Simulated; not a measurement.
# RbAlF4: pressure against volume

RbAlF4, P4/mmm, a = 3.719 Å, c = 6.406 Å. The structure is a COD entry; whether it is the stable form wasn't checked. The program: PBE, PAW, 420 eV, Γ-centred 6×6×4 mesh on 6 atoms, Gaussian smearing 0.02 eV; no spin polarisation. Shape and atoms are relaxed at each volume; pressure is positive in compression.

| V (Å³/atom) | P (GPa) |
| --- | --- |
| 12.996 | ? |
| 13.439 | 6.34 |
| 13.882 | 3.83 |
| 14.325 | 1.76 |
| 14.768 | 0.02 |
| 15.211 | -1.41 |
| 15.654 | -2.60 |
| 16.245 | -3.89 |

Take V0 = 14.768 Å³/atom, count pressures from its P0 = 0.02 GPa, fit the third-order Birch–Murnaghan form to the other rows, and predict the missing pressure.

With the Eulerian strain f = ½[(V0/V)^(2/3) − 1] and y = (P − P0)/[3f(1 + 2f)^(5/2)], the form is the line y = B0 + 1.5 B0 (B0′ − 4) f. Rows (f, y): 0.03244, 55.5; 0.02105, 54.4; 0.01026, 53.7; -0.00976, 51.3; -0.01905, 50.5; -0.03079, 49.6. Means f = 0.0006917, y = 52.500; Σ(Δf)² = 0.003004, ΣΔfΔy = 0.2887; the slope is their ratio. y = 52.43 + 96.11 f GPa, so B0 = 52.4 GPa and B0′ = 4 + 2 × (96.11)/(3 × 52.43) = 5.22. At V = 12.996, f = 0.04448, y = 56.70 and P = 9.38 GPa. The run gave 9.37 GPa, so the fit is 0.01 GPa too high, within twice the rms miss on the fitted rows (0.007 GPa).

Wall times with 6 atoms in the input, where recorded: PBE fixed-volume relaxation (7 runs), 16 to 22 s each; PBE cell relaxation, 34 s. They ran on one thread of Arm Neoverse V2. The times give a sense of scale, and aren't a controlled comparison. The hosts were shared with other jobs. The program was a development build.
